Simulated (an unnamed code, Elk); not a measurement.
**Core levels of RbCl**

```xyz
2
Lattice="3.7420 0.0000 0.0000 0.0000 3.7420 0.0000 0.0000 0.0000 3.7420" Properties=species:S:1:pos:R:3 pbc="T T T"
Rb    0.0000    0.0000    0.0000
Cl    1.8710    1.8710    1.8710
```

Atom numbers follow the list: Rb1, Cl2.

Conventional cell: a = 3.742 Å, b = 3.742 Å, c = 3.742 Å, α = 90.00°, β = 90.00°, γ = 90.00°. Around Rb (atom 1) lie 8 Cl at 3.24 Å. Around Cl (atom 2) lie 8 Rb at 3.24 Å.

The geometry is COD entry 1011313, unchecked; take it as a test cell.

These are results of Elk 11.2.3 with local patches, DFT, PBE, all-electron APW+lo, Dirac cores, scalar-relativistic bands, not measurements.

Numerical set-up: a Γ-centred 6×6×6 k mesh, Fermi–Dirac smearing of 0.0272 eV, R·Kmax = 8 on the mean sphere radius, lmax = 10, no spin polarisation; local orbitals for empty d or f shells were added to the species files; the unnamed code's LAPW agrees with Elk's plain run of this crystal within 0.15 eV in the gap (where the two part, Elk's levels and gaps are left out).

Levels are Kohn–Sham eigenvalues in eV below the valence-band top. Cores are solved by the Dirac equation on point nuclei, without Breit or QED terms; the bands are scalar-relativistic. These are initial-state values: measured binding energies are usually larger (except deep s levels of the heaviest atoms), while splittings and shifts carry over better.

Rb1 (sphere radius 2.60 bohr, 35.44 e inside): 1s 15020.4, 2s 1999.40, 2p1/2 1812.67, 2p3/2 1751.88, 3s 290.09, 3p1/2 223.20, 3p3/2 214.07, 3d3/2 97.06, 3d5/2 95.51
Cl2 (sphere radius 2.20 bohr, 15.71 e inside): 1s 2741.6, 2s 243.40, 2p1/2 183.45, 2p3/2 181.75

(1) What are the spin–orbit splittings of the core shells of Cl2?

Answers

(1) 2p 1.7 eV.

Wall times with 2 atoms in the input: unnamed code, 7.9 s on one thread (processor not recorded). The times give a sense of scale. Some hosts were shared, so the times are rough. The unnamed code was a development build.
